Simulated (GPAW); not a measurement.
Runs of GPAW 26.7.0 on SbAs. It takes space group R-3m (No. 166, trigonal). The conventional cell has a = 4.026 Å, b = 4.026 Å, c = 10.837 Å, α = 90.00°, β = 90.00°, γ = 120.00°. Sb (site symmetry -3m) has 6 As at 2.94 Å as nearest neighbours. As (site symmetry -3m) is surrounded by 6 Sb at 2.94 Å. Measurements of this composition are mostly on another form, of space group No. 160.

```csv
task,level,potentials or basis,spin,cell,k mesh,cutoff (eV),smearing,maxiter,optimizer,fmax,max steps,older calculator (legacy_gpaw),other keys,mesh quality,gap on the mesh (eV),pressure (GPa)
relaxation of cell and atoms,r2SCAN+D3(BJ),"GPAW PAW data sets (gpaw-data 1.2.1), pw",off,relaxed,4 × 4 × 4,600,fermi-dirac 0.05 eV,150,BFGS,0.05 eV/Å,60,-,-,coarse,none,0.1
density of states,LDA,"PAW data sets generated in the run's folder for this functional, pw","collinear, ferromagnetic start",as given,7 × 7 × 7,450,fermi-dirac 0.05 eV,75,-,-,-,yes,"several, not listed",not flagged,none,-6.6
single point,vdW-DF-cx,"GPAW PAW data sets (gpaw-data 1.2.1), pw",off,volume scaled by 1.08,8 × 8 × 8,600,fermi-dirac 0.05 eV,150,-,-,-,-,-,not flagged,none,-
single point,PBEsol,"PAW data sets generated in the run's folder for this functional, pw",off,as given,7 × 7 × 7,450,fermi-dirac 0.01 eV,150,-,-,-,-,-,not flagged,none,(a)
```

Problem. Estimate the missing entries.

Solution. (a) -5.2.

Caveats: some runs use coarse meshes; the PAW data sets were made with another functional, which shifts forces and pressure a little (some runs); the cutoff is short for stress and forces, so pressures can be off by a GPa or more (some runs); the real-space grid changes only in steps as the cell moves (some runs); pairwise dispersion overbinds metals, which lowers pressure and volume (some runs).

A k mesh can miss the band edges, and the runs leave out spin-orbit coupling on As, Sb.

A gap of «none» marks a metal or a gap under the smearing width.

Runs at the PBE level aren't shown here.

Cost: 4 timed runs behind this (inputs of 2 atoms) took 21 s to 2.8 min of wall time each, on one thread of Arm Neoverse V2. Among them: PBEsol single point, 21 s; vdW-DF-cx single point, 33 s; r2SCAN+D3(BJ) cell relaxation, 2.8 min. The times give a sense of scale, and aren't a controlled comparison. The hosts were shared with other jobs.
